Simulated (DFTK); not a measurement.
# SiRu (Pm-3m) in DFTK: settings compared

The runs below take SiRu through band structure, with LDA, PBEsol, r2SCAN.

Program: DFTK 0.8.2. These are calculated values, not measurements. Logs are shortened: lines on timing, memory, paths and dates and some standing lists are left out, and cuts for length are marked.

**1. Starting point**

The structure is cubic, space group Pm-3m (No. 221). Conventional cell: a = 2.916 Å, b = 2.916 Å, c = 2.916 Å, α = 90.00°, β = 90.00°, γ = 90.00°. Around Ru (site symmetry m-3m) lie 8 Si at 2.53 Å. Si (site symmetry m-3m) has 8 Ru at 2.53 Å as nearest neighbours.

The cell comes from a database or a generator and needn't be the stable form of this composition.

**2. Band structure, LDA**

Contents of run.jl:

```julia
using DFTK
using PseudoPotentialData
using Unitful, UnitfulAtomic
using LinearAlgebra, Printf
include("save.jl")
disable_threading()

# lattice vectors are the columns
lattice = austrip(1u"Å") * [    2.91612407            0.0            0.0;
                      0.0     2.91612407            0.0;
                      0.0            0.0     2.91612407]
symbols   = [:Ru, :Si]
positions = [[0.0, 0.0, 0.0],
             [0.5, 0.5, 0.5]]
pseudopotentials = Dict(:Ru => "Ru.upf", :Si => "Si.upf")
elements = Dict(s => ElementPsp(s, pseudopotentials; rcut=10.0) for s in unique(symbols))
atoms    = [elements[s] for s in symbols]

build_model(lattice, positions; symmetries=true) =
    model_DFT(lattice, atoms, positions;
              functionals=LDA(),
              temperature=austrip(0.05u"eV"),
              smearing=Smearing.FermiDirac(),
              symmetries)
Ecut  = 45.0  # hartree
kgrid = [9, 9, 9]
tol   = 1e-6
to_GPa = ustrip(uconvert(u"GPa", 1u"hartree/bohr^3"))

model = build_model(lattice, positions)
basis = PlaneWaveBasis(model; Ecut, kgrid)
display(basis)
scfres = self_consistent_field(basis;
                               tol,
                               nbandsalg=AdaptiveBands(model; n_bands_converge=15))
display(scfres.energies)
@printf "Fermi level: %.6f eV\n" ustrip(auconvert(u"eV", something(scfres.εF, NaN)))
forces = compute_forces_cart(scfres)
println("Forces (eV/Å)")
for (s, f) in zip(symbols, forces)
    @printf "%-3s %12.6f %12.6f %12.6f\n" s ustrip.(auconvert.(u"eV/Å", f))...
end
stress = compute_stresses_cart(scfres)
println("Stress (GPa)")
display(round.(stress * to_GPa; digits=4))
println("Levels at the first k-point (eV): ", round.(ustrip.(auconvert.(u"eV", scfres.eigenvalues[1][1:scfres.n_bands_converge])); digits=4))
save_scf!(scfres; forces, stress)

points = Dict("G" => [0.0, 0.0, 0.0], "M" => [0.5, 0.5, 0.0], "R" => [0.5, 0.5, 0.5], "X" => [0.0, 0.5, 0.0])
segments = [("G", "X", 6), ("X", "M", 6), ("M", "G", 8), ("G", "R", 10), ("R", "X", 8), ("M", "R", 6)]
kcoords = vcat([[points[a] + t * (points[b] - points[a]) for t in range(0, 1, n)] for (a, b, n) in segments]...)
bands = compute_bands(scfres, ExplicitKpoints(kcoords); n_bands=17, tol=1e-5)
for (k, ε) in zip(bands.basis.kpoints, bands.eigenvalues)
    @printf "%d %8.4f %8.4f %8.4f " k.spin k.coordinate...
    println(join([@sprintf("%9.4f", e) for e in ustrip.(auconvert.(u"eV", ε .- scfres.εF))]))
end
results["band_energies"] = rows(bands.eigenvalues); results["band_kpoints"] = rows(kcoords)
```

Potentials or basis: SG15 1.2 (PBE).

Launch:

```sh
$ julia --threads=1 run.jl  # save.jl only writes the numbers to a file and isn't shown; printed stress counts tension as positive; times include loading and compiling
```

Output:

```text
PlaneWaveBasis discretization:

    Ecut                 : 45.0 Ha
    fft_size             : (36, 36, 36), 46656 total points
    kgrid                : MonkhorstPack([9, 9, 9])
    num.   red. kpoints  : 729
    num. irred. kpoints  : 35

    Discretized Model(lda_x+lda_c_pw, 3D):
        lattice (in Bohr)    : [5.51068   , 0         , 0         ]
                               [0         , 5.51068   , 0         ]
                               [0         , 0         , 5.51068   ]
        unit cell volume     : 167.35 Bohr³

        atoms                : RuSi
        atom potentials      : ElementPsp(:Ru, "Ru.upf")
                               ElementPsp(:Si, "Si.upf")

        num. electrons       : 20
        spin polarization    : none
        temperature          : 0.0018375 Ha
        smearing             : DFTK.Smearing.FermiDirac()

        terms                : Kinetic()
                               AtomicLocal()
                               AtomicNonlocal()
                               Ewald(nothing)
                               PspCorrection()
                               Hartree()
                               Xc(lda_x, lda_c_pw)
                               Entropy()
n     Energy            log10(ΔE)   log10(Δρ)   Diag   Δtime
---   ---------------   ---------   ---------   ----   ------
  1   -98.22790113486                   -0.93    4.4    3.66s
  2   -98.23095093723       -2.52       -1.27    1.0    1.45s
  3   -98.23194479448       -3.00       -2.03    2.1    2.17s
  4   -98.23195330603       -5.07       -2.94    1.6    1.83s
  5   -98.23195489765       -5.80       -3.50    3.2    2.40s
  6   -98.23195494144       -7.36       -4.26    1.8    1.92s
  7   -98.23195494427       -8.55       -4.90    2.5    2.33s
  8   -98.23195494436      -10.06       -5.68    2.1    1.57s
  9   -98.23195494436      -11.61       -6.22    2.9    2.24s
Energy breakdown (in Ha):
    Kinetic             31.9747529
    AtomicLocal         -66.1329639
    AtomicNonlocal      3.6840996
    Ewald               -79.3362506
    PspCorrection       2.7278479
    Hartree             20.0228627
    Xc                  -11.1721779
    Entropy             -0.0001257

    total               -98.231954944359
Fermi level: 16.078046 eV
Forces (eV/Å)
Ru      0.000000     0.000000     0.000000
Si     -0.000000    -0.000000     0.000000
Stress (GPa)
3×3 StaticArraysCore.SMatrix{3, 3, Float64, 9} with indices SOneTo(3)×SOneTo(3):
 2.9674  0.0     0.0
 0.0     2.9674  0.0
 0.0     0.0     2.9674
Levels at the first k-point (eV): [-56.9074, -26.7367, -26.7367, -26.7367, 2.8374, 10.8057, 10.8057, 15.1216, 15.1216, 15.1216, 18.7521, 18.7521, 18.7521, 25.5021, 25.5021]
1   0.0000   0.0000   0.0000  -72.9855 -42.8148 -42.8148 -42.8148 -13.2407  -5.2723  -5.2723  -0.9564  -0.9564  -0.9564   2.6741   2.6741   2.6741   9.4240   9.4240  11.3647  19.0607
1   0.0000   0.1000   0.0000  -72.9833 -42.8426 -42.8123 -42.8123 -13.0444  -5.2548  -5.1923  -1.3471  -1.3471  -0.9252   1.9986   3.2042   3.2042   8.9513   9.8893  12.0838  17.3577
1   0.0000   0.2000   0.0000  -72.9777 -42.9151 -42.8058 -42.8058 -12.4713  -5.3960  -4.9716  -2.1008  -2.1008  -0.8419   0.9351   4.3888   4.3888   7.8536  10.3261  14.3149  15.2102
1   0.0000   0.3000   0.0000  -72.9707 -43.0038 -42.7978 -42.7978 -11.5660  -6.1045  -4.6717  -2.7886  -2.7886  -0.7361   0.5682   5.8346   5.8346   6.6656  10.5332  13.0642  13.0642
1   0.0000   0.4000   0.0000  -72.9650 -43.0748 -42.7913 -42.7913 -10.4056  -7.3548  -4.4016  -3.2441  -3.2441  -0.6480   0.8790   5.7799   7.4250   7.4250  10.5648  11.0453  11.0453
1   0.0000   0.5000   0.0000  -72.9629 -43.1017 -42.7888 -42.7888  -9.4195  -8.4148  -4.2903  -3.4021  -3.4021  -0.6137   1.1257   5.4518   8.9779   8.9779   9.3477   9.3477  10.5165
[... 36 lines left out ...]
1   0.5000   0.5000   0.4000  -72.9211 -43.0310 -43.0310 -43.0028  -7.5608  -7.0078  -7.0078  -2.4821  -0.3664   0.7224   2.0594   2.0594   3.3594   6.5064   7.2346   7.2346  12.3004
1   0.5000   0.5000   0.5000  -72.9190 -43.0277 -43.0277 -43.0277  -7.1700  -7.1700  -7.1700  -3.1309   0.7330   0.7330   2.6777   2.6777   2.6777   6.5304   6.5304   6.5304  11.5604
```

Run time: 71 s. Hardware: 1 thread of Intel Xeon 6975P-C (Granite Rapids), shared host; peak memory 1.6 GiB.

What came out:

```
Free energy            : -2673.0277 eV
Pressure               : -3.0 GPa
Band gap on the k mesh : none (metal or under the smearing width)
```

Levels at the corners of the path, in eV from the Fermi level:
| point | band 8 | band 9 | band 10 | band 11 | band 12 | band 13 |
| --- | --- | --- | --- | --- | --- | --- |
| Γ | -0.96 | -0.96 | -0.96 | 2.67 | 2.67 | 2.67 |
| X | -3.40 | -3.40 | -0.61 | 1.13 | 5.45 | 8.98 |
| M | -4.26 | -2.57 | -2.57 | 0.62 | 3.35 | 4.32 |
| Γ | -0.96 | -0.96 | -0.96 | 2.67 | 2.67 | 2.67 |
| R | -3.13 | 0.73 | 0.73 | 2.68 | 2.68 | 2.68 |
| X | -3.40 | -3.40 | -0.61 | 1.13 | 5.45 | 8.98 |
| M | -4.26 | -2.57 | -2.57 | 0.62 | 3.35 | 4.32 |
| R | -3.13 | 0.73 | 0.73 | 2.68 | 2.68 | 2.68 |

Caveat: the potentials were made for another functional, which shifts forces and pressure.

**3. Band structure, PBEsol**

run.jl, as its differences from that of step 2:

```diff
@@ -20,3 +20,3 @@
     model_DFT(lattice, atoms, positions;
-              functionals=LDA(),
+              functionals=PBEsol(),
               temperature=austrip(0.05u"eV"),
```

Potentials or basis: SG15 1.2 (PBE).

Launch:

```sh
$ julia --threads=1 run.jl  # save.jl only writes the numbers to a file and isn't shown; printed stress counts tension as positive; times include loading and compiling
```

Output:

```text
PlaneWaveBasis discretization:

    Ecut                 : 45.0 Ha
    fft_size             : (36, 36, 36), 46656 total points
    kgrid                : MonkhorstPack([9, 9, 9])
    num.   red. kpoints  : 729
    num. irred. kpoints  : 35

    Discretized Model(gga_x_pbe_sol+gga_c_pbe_sol, 3D):
        lattice (in Bohr)    : [5.51068   , 0         , 0         ]
                               [0         , 5.51068   , 0         ]
                               [0         , 0         , 5.51068   ]
        unit cell volume     : 167.35 Bohr³

        atoms                : RuSi
        atom potentials      : ElementPsp(:Ru, "Ru.upf")
                               ElementPsp(:Si, "Si.upf")

        num. electrons       : 20
        spin polarization    : none
        temperature          : 0.0018375 Ha
        smearing             : DFTK.Smearing.FermiDirac()

        terms                : Kinetic()
                               AtomicLocal()
                               AtomicNonlocal()
                               Ewald(nothing)
                               PspCorrection()
                               Hartree()
                               Xc(gga_x_pbe_sol, gga_c_pbe_sol)
                               Entropy()
n     Energy            log10(ΔE)   log10(Δρ)   Diag   Δtime
---   ---------------   ---------   ---------   ----   ------
  1   -98.23792306101                   -0.95    4.4    3.71s
  2   -98.24062501126       -2.57       -1.28    1.0    2.12s
  3   -98.24147946878       -3.07       -2.03    2.1    1.62s
  4   -98.24148898963       -5.02       -2.87    1.7    1.87s
  5   -98.24149032236       -5.88       -3.45    3.0    2.42s
  6   -98.24149038084       -7.23       -4.24    1.8    1.97s
  7   -98.24149038368       -8.55       -4.93    2.8    2.36s
  8   -98.24149038379       -9.95       -5.59    2.2    2.26s
  9   -98.24149038380      -11.32       -6.25    2.5    1.61s
Energy breakdown (in Ha):
    Kinetic             32.0309021
    AtomicLocal         -66.1933411
    AtomicNonlocal      3.6662480
    Ewald               -79.3362506
    PspCorrection       2.7278479
    Hartree             20.0517477
    Xc                  -11.1885226
    Entropy             -0.0001218

    total               -98.241490383796
Fermi level: 16.131276 eV
Forces (eV/Å)
Ru      0.000000     0.000000     0.000000
Si     -0.000000    -0.000000    -0.000000
Stress (GPa)
3×3 StaticArraysCore.SMatrix{3, 3, Float64, 9} with indices SOneTo(3)×SOneTo(3):
 -0.017  -0.0     0.0
  0.0    -0.017  -0.0
 -0.0     0.0    -0.017
Levels at the first k-point (eV): [-56.8758, -26.7274, -26.7274, -26.7274, 2.883, 10.8794, 10.8794, 15.1772, 15.1772, 15.1772, 18.7984, 18.7984, 18.7984, 25.4777, 25.4777]
1   0.0000   0.0000   0.0000  -73.0071 -42.8587 -42.8587 -42.8587 -13.2483  -5.2519  -5.2519  -0.9541  -0.9541  -0.9541   2.6672   2.6672   2.6672   9.3465   9.3465  11.4335  19.0655
1   0.0000   0.1000   0.0000  -73.0050 -42.8863 -42.8563 -42.8563 -13.0525  -5.2368  -5.1714  -1.3434  -1.3434  -0.9231   1.9929   3.1957   3.1957   8.8800   9.8248  12.1405  17.3344
1   0.0000   0.2000   0.0000  -72.9993 -42.9582 -42.8499 -42.8499 -12.4811  -5.3857  -4.9494  -2.0946  -2.0946  -0.8404   0.9343   4.3772   4.3772   7.7927  10.2934  14.3430  15.1889
1   0.0000   0.3000   0.0000  -72.9924 -43.0461 -42.8419 -42.8419 -11.5782  -6.1029  -4.6477  -2.7802  -2.7802  -0.7352   0.5719   5.8198   5.8198   6.6115  10.5178  13.0455  13.0455
1   0.0000   0.4000   0.0000  -72.9868 -43.1164 -42.8355 -42.8355 -10.4223  -7.3553  -4.3755  -3.2342  -3.2342  -0.6477   0.8810   5.7285   7.4064   7.4064  10.5628  11.0299  11.0299
1   0.0000   0.5000   0.0000  -72.9846 -43.1431 -42.8330 -42.8330  -9.4513  -8.4021  -4.2632  -3.3917  -3.3917  -0.6136   1.1253   5.4009   8.9318   8.9318   9.3596   9.3596  10.5225
[... 36 lines left out ...]
1   0.5000   0.5000   0.4000  -72.9431 -43.0730 -43.0730 -43.0451  -7.5635  -7.0088  -7.0088  -2.5040  -0.3590   0.7188   2.0619   2.0619   3.3693   6.4416   7.1798   7.1798  12.4560
1   0.5000   0.5000   0.5000  -72.9410 -43.0697 -43.0697 -43.0697  -7.1703  -7.1703  -7.1703  -3.1550   0.7293   0.7293   2.6893   2.6893   2.6893   6.4645   6.4645   6.4645  11.7247
```

Wall time 72 s (1 thread of Intel Xeon 6975P-C (Granite Rapids), shared host); peak memory 1.6 GiB.

What came out:

* Free energy: -2673.2871 eV
* Pressure: 0.0 GPa
* Band gap on the k mesh: none (metal or under the smearing width)

Levels at the corners of the path, in eV from the Fermi level:
| point | band 6 | band 7 | band 8 | band 9 | band 10 | band 11 | band 12 | band 13 | band 14 | band 15 |
| --- | --- | --- | --- | --- | --- | --- | --- | --- | --- | --- |
| Γ | -5.25 | -5.25 | -0.95 | -0.95 | -0.95 | 2.67 | 2.67 | 2.67 | 9.35 | 9.35 |
| X | -8.40 | -4.26 | -3.39 | -3.39 | -0.61 | 1.13 | 5.40 | 8.93 | 8.93 | 9.36 |
| M | -4.66 | -4.28 | -4.28 | -2.56 | -2.56 | 0.62 | 3.31 | 4.36 | 6.05 | 12.33 |
| Γ | -5.25 | -5.25 | -0.95 | -0.95 | -0.95 | 2.67 | 2.67 | 2.67 | 9.35 | 9.35 |
| R | -7.17 | -7.17 | -3.16 | 0.73 | 0.73 | 2.69 | 2.69 | 2.69 | 6.46 | 6.46 |
| X | -8.40 | -4.26 | -3.39 | -3.39 | -0.61 | 1.13 | 5.40 | 8.93 | 8.93 | 9.36 |
| M | -4.66 | -4.28 | -4.28 | -2.56 | -2.56 | 0.62 | 3.31 | 4.36 | 6.05 | 12.33 |
| R | -7.17 | -7.17 | -3.16 | 0.73 | 0.73 | 2.69 | 2.69 | 2.69 | 6.46 | 6.46 |

Caveat: the potentials were made for another functional, which shifts forces and pressure.

**4. Band structure, r2SCAN**

run.jl, as its differences from that of step 3:

```diff
@@ -20,3 +20,3 @@
     model_DFT(lattice, atoms, positions;
-              functionals=PBEsol(),
+              functionals=r2SCAN(),
               temperature=austrip(0.05u"eV"),
```

Potentials or basis: SG15 1.2 (PBE).

Launch:

```sh
$ julia --threads=1 run.jl  # save.jl only writes the numbers to a file and isn't shown; printed stress counts tension as positive; times include loading and compiling
```

Output:

```text
PlaneWaveBasis discretization:

    Ecut                 : 45.0 Ha
    fft_size             : (36, 36, 36), 46656 total points
    kgrid                : MonkhorstPack([9, 9, 9])
    num.   red. kpoints  : 729
    num. irred. kpoints  : 35

    Discretized Model(mgga_x_r2scan+mgga_c_r2scan, 3D):
        lattice (in Bohr)    : [5.51068   , 0         , 0         ]
                               [0         , 5.51068   , 0         ]
                               [0         , 0         , 5.51068   ]
        unit cell volume     : 167.35 Bohr³

        atoms                : RuSi
        atom potentials      : ElementPsp(:Ru, "Ru.upf")
[... 30 lines left out ...]
    AtomicNonlocal      3.6296166
    Ewald               -79.3362506
    PspCorrection       2.7278479
    Hartree             20.1277652
    Xc                  -11.2680418
    Entropy             -0.0000993

    total               -98.306052718630
Fermi level: 16.172391 eV
Forces (eV/Å)
Ru      0.000000     0.000000     0.000000
Si     -0.000000    -0.000000     0.000000
Stress (GPa)
3×3 StaticArraysCore.SMatrix{3, 3, Float64, 9} with indices SOneTo(3)×SOneTo(3):
 -0.1311  -0.0      0.0
  0.0     -0.1311  -0.0
 -0.0      0.0     -0.1311
Levels at the first k-point (eV): [-59.6325, -28.4644, -28.4644, -28.4644, 2.0405, 10.7116, 10.7116, 15.0706, 15.0706, 15.0706, 18.9356, 18.9356, 18.9356, 25.9995, 25.9995]
1   0.0000   0.0000   0.0000  -75.8049 -44.6368 -44.6368 -44.6368 -14.1319  -5.4608  -5.4608  -1.1018  -1.1018  -1.1018   2.7633   2.7633   2.7633   9.8271   9.8271  12.1309  20.0567
1   0.0000   0.1000   0.0000  -75.8026 -44.6661 -44.6342 -44.6342 -13.9248  -5.4578  -5.3746  -1.5066  -1.5066  -1.0700   2.0533   3.3183   3.3183   9.3387  10.3485  12.8740  18.4145
1   0.0000   0.2000   0.0000  -75.7966 -44.7422 -44.6272 -44.6272 -13.3200  -5.6578  -5.1363  -2.2909  -2.2909  -0.9853   0.9538   4.5662   4.5662   8.1959  10.8674  15.2072  16.1290
1   0.0000   0.3000   0.0000  -75.7892 -44.8354 -44.6187 -44.6187 -12.3635  -6.4757  -4.8118  -3.0082  -3.0082  -0.8778   0.6001   6.0973   6.0973   6.9490  11.1196  13.8341  13.8341
1   0.0000   0.4000   0.0000  -75.7831 -44.9099 -44.6117 -44.6117 -11.1391  -7.8388  -4.5183  -3.4837  -3.4837  -0.7883   0.9356   6.0137   7.7849   7.7849  11.1894  11.6783  11.6783
1   0.0000   0.5000   0.0000  -75.7808 -44.9382 -44.6091 -44.6091 -10.1223  -8.9465  -4.3971  -3.6486  -3.6486  -0.7535   1.1914   5.6659   9.3621   9.3621   9.9430   9.9430  11.1630
[... 36 lines left out ...]
1   0.5000   0.5000   0.4000  -75.7365 -44.8614 -44.8614 -44.8318  -8.0752  -7.4922  -7.4922  -2.6894  -0.3495   0.7801   2.1319   2.1319   3.5389   6.6111   7.4219   7.4219  13.1292
1   0.5000   0.5000   0.5000  -75.7343 -44.8577 -44.8577 -44.8577  -7.6612  -7.6612  -7.6612  -3.3765   0.7910   0.7910   2.8249   2.8249   2.8249   6.6308   6.6308   6.6308  12.3579
```

Wall time 2.5 min (1 thread of Intel Xeon 6975P-C (Granite Rapids), shared host); peak memory 1.7 GiB.

Results:

* Free energy: -2675.0440 eV
* Pressure: 0.1 GPa
* Band gap on the k mesh: none (metal or under the smearing width)

Levels at the corners of the path, in eV from the Fermi level:
| point | band 6 | band 7 | band 8 | band 9 | band 10 | band 11 | band 12 | band 13 | band 14 | band 15 |
| --- | --- | --- | --- | --- | --- | --- | --- | --- | --- | --- |
| Γ | -5.46 | -5.46 | -1.10 | -1.10 | -1.10 | 2.76 | 2.76 | 2.76 | 9.83 | 9.83 |
| X | -8.95 | -4.40 | -3.65 | -3.65 | -0.75 | 1.19 | 5.67 | 9.36 | 9.36 | 9.94 |
| M | -4.85 | -4.66 | -4.66 | -2.76 | -2.76 | 0.68 | 3.39 | 4.58 | 6.37 | 13.09 |
| Γ | -5.46 | -5.46 | -1.10 | -1.10 | -1.10 | 2.76 | 2.76 | 2.76 | 9.83 | 9.83 |
| R | -7.66 | -7.66 | -3.38 | 0.79 | 0.79 | 2.82 | 2.82 | 2.82 | 6.63 | 6.63 |
| X | -8.95 | -4.40 | -3.65 | -3.65 | -0.75 | 1.19 | 5.67 | 9.36 | 9.36 | 9.94 |
| M | -4.85 | -4.66 | -4.66 | -2.76 | -2.76 | 0.68 | 3.39 | 4.58 | 6.37 | 13.09 |
| R | -7.66 | -7.66 | -3.38 | 0.79 | 0.79 | 2.82 | 2.82 | 2.82 | 6.63 | 6.63 |

Caveat: the potentials were made for another functional, which shifts forces and pressure.

**5. For comparison**

An earlier run on the cell as given: functional PBEsol; potentials or basis dojo.nc.sr.pbesol.v0_4_1.standard.upf (PBEsol); cutoff 1143 eV; k mesh 9 × 9 × 9; occupations fermi-dirac, width 0.05 eV; no spin polarisation.

- Pressure: -1.3 GPa
- Band gap on the k mesh: none (metal or under the smearing width)

**6. Overview**

| task | level | potentials or basis | cutoff (eV) | gap on the mesh (eV) | pressure (GPa) |
| --- | --- | --- | --- | --- | --- |
| band structure | LDA | SG15 1.2 (PBE) | 1225 | none | -3.0 |
| band structure | PBEsol | SG15 1.2 (PBE) | 1225 | none | 0.0 |
| band structure | r2SCAN | SG15 1.2 (PBE) | 1225 | none | 0.1 |
| single point | PBEsol | dojo.nc.sr.pbesol.v0_4_1.standard.upf (PBEsol) | 1143 | none | -1.3 |

Alike in all rows: no spin polarisation; cell as given; k mesh 9 × 9 × 9; smearing fermi-dirac 0.05 eV.

Caveats: the potentials were made for another functional, which shifts forces and pressure (some runs).

Total energies depend on the potentials used, so only differences within one code and one set of settings carry meaning.
